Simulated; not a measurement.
**BP: zone-centre modes**

All numbers below come from DFT PBE, scalar-relativistic, plane waves, PAW. The runs took a 420 eV cutoff, a Γ-centred 10×10×10 mesh and Gaussian smearing (0.05 eV). No spin polarisation.

Reference structure (relaxed at this level):

```yaml
crystal:
  lattice:
    - [0.00000, 2.27415, 2.27415]
    - [2.27415, 0.00000, 2.27415]
    - [2.27415, 2.27415, 0.00000]
  atoms:
    - { symbol: B, position: [0.00000, 0.00000, 0.00000] }
    - { symbol: P, position: [0.75000, 0.75000, 0.75000] }
```

Harmonic modes by finite displacements of 0.02 Å, without the LO–TO term.

**Question.** At this geometry, is the structure stable against these modes?

**Answer.** Yes: no mode is imaginary beyond 10 cm⁻¹, and only the three translations lie near zero.

**Question.** List the wavenumbers in cm⁻¹.

**Answer.** 0, 0, 0, 799, 799, 799.

Cost: 1 run of about 0.16 core-minutes, on Arm Neoverse V1 (shared hosts).